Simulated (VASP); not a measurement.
Crystal: BaSn5.

```
CELL_PARAMETERS angstrom
5.38735 0.00000 0.00000
-2.69367 4.66558 0.00000
0.00000 0.00000 7.31306
ATOMIC_POSITIONS crystal
Ba 0.00000 0.00000 0.50000
Sn 0.66667 0.33333 0.79599
Sn 0.00000 0.00000 0.00000
Sn 0.66667 0.33333 0.20401
Sn 0.33333 0.66667 0.20401
Sn 0.33333 0.66667 0.79599
```

The cell is a database's computed one.

| Property | Result |
| --- | --- |
| Program | VASP 6.6.1 |
| Task | relaxation of cell and atoms |
| Functional | RPBE |
| Potentials or basis | VASP PAW PBE potentials, release 64 (Ba_sv, Sn_d) |
| Cutoff | 600 eV |
| k mesh | 9 × 9 × 5 |
| Occupations | methfessel-paxton, width 0.1 eV |
| Spin | no spin polarisation |

At the start: pressure 2.1 GPa; volume 30.64 Å³/atom.

Problem. Where does the relaxation end?

Solution. Over 7 steps the energy falls by 10.9 meV/atom and the volume is 32.22 Å³/atom (+5.2 %); space group P6/mmm (No. 191, to 0.05 Å).

The path:
```tsv
step	energy change (eV)	largest force (eV/Å)	pressure (GPa)	volume (Å³)
1	0.0000	0.0778	2.13	183.81
2	-0.0629	0.0618	-0.34	194.83
3	-0.0646	0.0427	-0.02	193.21
4	-0.0646	0.0461	-0.06	193.40
5	-0.0652	0.0148	-0.04	193.32
6	-0.0653	0.0103	-0.03	193.31
7	-0.0653	0.0086	-0.03	193.31
```

Final structure:
```
CELL_PARAMETERS angstrom
5.50295 0.00000 0.00000
-2.75147 4.76569 0.00000
0.00000 0.00000 7.37095
ATOMIC_POSITIONS crystal
Ba 0.00000 0.00000 0.50000
Sn 0.66667 0.33333 0.79588
Sn 0.00000 0.00000 0.00000
Sn 0.66667 0.33333 0.20412
Sn 0.33333 0.66667 0.20412
Sn 0.33333 0.66667 0.79588
```

Caveat: the PAW data sets were made with another functional, which shifts forces and pressure a little.

Timing: the RPBE cell relaxation behind this (6 atoms in its input) took 11 min of wall time on 2 MPI ranks of AMD EPYC 9R45 (Zen 5). The command was `mpirun -np 2 vasp_std > vasp.out`. The host was shared, so the time is rough.
